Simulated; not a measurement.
Convergence test, Nb2N

Level of theory: DFT PBE, scalar-relativistic, plane waves, PAW.

```
Nb N
1.0
     5.33467    0.00000    0.00000
    -2.66733    4.61996    0.00000
     0.00000    0.00000    5.01212
Nb N
6 3
Direct
  0.00000 0.33417 0.75230
  0.33417 0.00000 0.75230
  0.66583 0.66583 0.75230
  0.00000 0.66583 0.24770
  0.66583 0.00000 0.24770
  0.33417 0.33417 0.24770
  0.66667 0.33333 0.50000
  0.33333 0.66667 0.50000
  0.00000 0.00000 0.00000
```

| Property | Result |
| --- | --- |
| Γ-centred k-mesh | 12×12×8 |
| occupation rule | Gaussian smearing, 0.1 eV |
| spin treatment | unpolarised |
| valence charge of the PAW sets | Nb 13, N 5 |

The atoms are held and the plane-wave cutoff is swept. Energies are extrapolated to zero smearing and count from the reference run, 850 eV. The cell isn't necessarily relaxed at this level. Pressure is positive in compression and holds a correction for the finite cutoff (Pulay stress).

Times are rough; the reference took 2.2 min on 2 threads of Intel(R) Xeon(R) Processor @ 2.50GHz (Skylake/Cascade Lake), with other jobs on the host, peak memory 1.8 GiB.

```csv
cutoff (eV),ΔE (meV/atom),P (GPa),largest change of a force component (eV/Å),plane waves at Γ,wall time (s)
150,11121,18.59,1.039,527,15
200,2438,-3.57,0.297,791,23
250,583,-5.99,0.046,1117,25
300,121,-2.47,0.022,1461,28
350,22.0,-2.96,0.004,1833,35
380,8.08,-3.07,0.001,2097,37
420,2.10,-3.10,0.000,2387,72
460,0.59,-3.10,0.000,2777,56
520,0.28,-3.11,0.000,3331,64
600,0.16,-3.11,0.000,4149,84
700,0.06,-3.11,0.000,5229,120
850,0.00,-3.11,0.000,6899,130
```